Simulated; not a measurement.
# LaMg3: pressure against volume

An exercise on one series of results from a longer session: the logs are not shown, and one member is left open.

Computed with an electronic-structure code (DFT LDA, scalar-relativistic, unless a step's input says otherwise).

## The starting structure

It takes space group Fm-3m (No. 225, cubic). Conventional cell: a = 7.493 Å, b = 7.493 Å, c = 7.493 Å, α = 90.00°, β = 90.00°, γ = 90.00°. Around La (site symmetry m-3m) lie 8 Mg at 3.24 Å. Mg (site symmetry m-3m) is surrounded by 8 Mg at 3.24 Å. Mg (site symmetry -43m) has 4 La at 3.24 Å and 4 Mg at 3.24 Å in its first shell of neighbours.

Coordinates:

```
La Mg
1.0
     0.00000    3.74650    3.74650
     3.74650    0.00000    3.74650
     3.74650    3.74650    0.00000
La Mg
1 3
Direct
  0.00000 0.00000 0.00000
  0.50000 0.50000 0.50000
  0.25000 0.25000 0.25000
  0.75000 0.75000 0.75000
```

The cell is a deposited one (Crystallography Open Database entry 1522791); the temperature and pressure of the measurement aren't taken into account, and nothing was relaxed.

Atoms are numbered in the order of the input: La1, Mg2, Mg3, Mg4.

Set-up of the first run:

The input, input.yaml:

```yaml
crystal:
  lattice:
    - [0.0, 3.6700193563, 3.6700193563]
    - [3.6700193563, 0.0, 3.6700193563]
    - [3.6700193563, 3.6700193563, 0.0]
  atoms:
    - { symbol: La, position: [0.0, 0.0, 0.0] }
    - { symbol: Mg, position: [0.5, 0.5, 0.5] }
    - { symbol: Mg, position: [0.25, 0.25, 0.25] }
    - { symbol: Mg, position: [0.75, 0.75, 0.75] }
kpoints:
  mp_grid: { grid: [9, 9, 9] }
  band_path:
    path:
      - [0.0, 0.0, 0.0]
      - [0.5, 0.0, 0.5]
      - [0.625, 0.25, 0.625]
      - [0.375, 0.375, 0.75]
      - [0.0, 0.0, 0.0]
      - [0.5, 0.5, 0.5]
      - [0.5, 0.25, 0.75]
      - [0.5, 0.0, 0.5]
    npoints: 5
scf:
  occupations: { method: fermi_dirac, width: 0.03 }
hamiltonian:
  xc: lda
  pseudopotentials: { kind: all_electron, lapw: { basis_error: 0.0005 } }
output:
  forces: true
  stress: true
  eigenvalues: true
```

On the command line:

```console
> dft run input.yaml --threads 1 --pin off --max-ram 4096MiB --backend cpu --events-out ev --progress --plain --runs-dir out
```

Among the steps run: Volume × 0.94, LAPW; Volume × 0.94, PAW; Volume × 0.94, crystal datasets; Volume × 0.98, LAPW; Volume × 0.98, PAW; Volume × 0.98, crystal datasets; Volume × 1.01, LAPW; Volume × 1.01, PAW; Volume × 1.01, crystal datasets; Volume × 1.04, LAPW; Volume × 1.04, PAW; Volume × 1.04, crystal datasets.

One of the session's tables, all rows but one given; the rest of the session is left out.

It belongs to the step «The equation of state». 

| method | volume (Å³/atom) | pressure (GPa) |
| --- | --- | --- |
| LAPW | 24.716 | -0.09 |
| LAPW | 25.768 | -1.68 |
| LAPW | 26.293 | -2.36 |
| LAPW | 26.556 | -2.68 |
| LAPW | 27.345 | ? |
| PAW | 24.716 | -0.12 |
| PAW | 25.768 | -1.71 |
| PAW | 26.293 | -2.39 |
| PAW | 26.556 | -2.71 |
| PAW | 27.345 | -3.57 |
| crystal datasets | 24.716 | -0.10 |
| crystal datasets | 25.768 | -1.68 |
| crystal datasets | 26.293 | -2.37 |
| crystal datasets | 26.556 | -2.68 |
| crystal datasets | 27.345 | -3.55 |

**Question.** Estimate the row for LAPW, 27.345.

The run gave: pressure (GPa): -3.54. In the column «pressure (GPa)» it lies between crystal datasets, 27.345 (-3.55) and PAW, 26.556 (-2.71).

Limits of these values: Warnings in the runs' records: gradients without spin orbit, crystal datasets made.

Run times: 15 timed runs behind this (inputs of 4 atoms) needed 7 to 54 s of wall time each (median 17 s), on one thread of Arm Neoverse V1. The hosts were shared, and the program was a development build.
